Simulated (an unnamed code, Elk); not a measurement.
**Response properties of TiO₂ (I4_1/amd)**

The conventional cell has a = 3.784 Å, b = 3.784 Å, c = 9.515 Å, α = 90.00°, β = 90.00°, γ = 90.00°. Around Ti (atom 1) lie 6 O at 1.93 to 1.98 Å. O (atom 3) is surrounded by 3 Ti at 1.93 to 1.98 Å.

The unnamed code runs use the cell relaxed by PAW under their functional, Elk runs the cell as listed.

(1) How far does TB-mBJ open the gap? (TB-mBJ, all-electron APW+lo in Elk 11.2.3 with local patches, scalar-relativistic; a = 3.784, c = 9.515 Å; k mesh 8×8×8, Fermi-Dirac smearing of 0.027 eV, RKmax 7.5; semilocal: LDA on 8×8×8)

(2) How stiff is it? (PBEsol, all-electron LAPW in the unnamed code, scalar-relativistic; a = 3.770, c = 9.552 Å; k mesh 8×8×8, strains of ±0.005, fixed occupations, basis error target 1 meV/atom)

(3) How does it vibrate? (PBEsol, all-electron LAPW in the unnamed code, scalar-relativistic; a = 3.770, c = 9.552 Å; k mesh 8×8×8, fixed occupations, basis error target 1 meV/atom; q mesh 1×1×1)

(4) How does it screen a field? (PBEsol, PAW on the unnamed code's default frozen-core files (fitted under PBE), scalar-relativistic; a = 3.770, c = 9.552 Å; k mesh 8×8×8, fixed occupations, cutoff 420 eV)

## Answers

(1) Kohn-Sham gaps on a k mesh: semilocal gap = 2.05 eV, TB-mBJ gap = 2.91 eV, c = 1.44.

(2) Elastic moduli (Hill averages, relaxed ions; θ_D from sound speeds over directions): B = 191 GPa, G = 58.0 GPa, C11 = 355 GPa, C33 = 194 GPa, C44 = 47.2 GPa, ν = 0.362, θ_D = 566 K.

(3) Harmonic phonons by finite displacements (no LO-TO term; negative means unstable): highest mode = 618 cm⁻¹, lowest optical at Γ = 132 cm⁻¹.

(4) Dielectric response and Born charges by linear response (direction means): ε∞ = 6.66, largest |Z*| = 6.27 e, ε₀ = 50.9.

Caveats: TB-mBJ has no energy functional, levels alone carry meaning (TB-mBJ); zone-boundary modes aren't tested (phonons, field response); frozen-core PAW files fitted under PBE, their cores solved anew for the functional of the run (field response); semilocal gaps are low, so ε∞ comes out large.

Wall-clock times, where recorded: PBEsol phonon run in the unnamed code (2 runs), 3.7 to 9.1 min each on 2 threads of Intel Xeon 6975P-C (Granite Rapids); PBEsol elastic-constant run in the unnamed code (6 atoms), 47 min on 2 threads of Arm Neoverse V1. The times give a sense of scale, and aren't a controlled comparison. The hosts were shared, so the times are rough. The unnamed code was a development build.
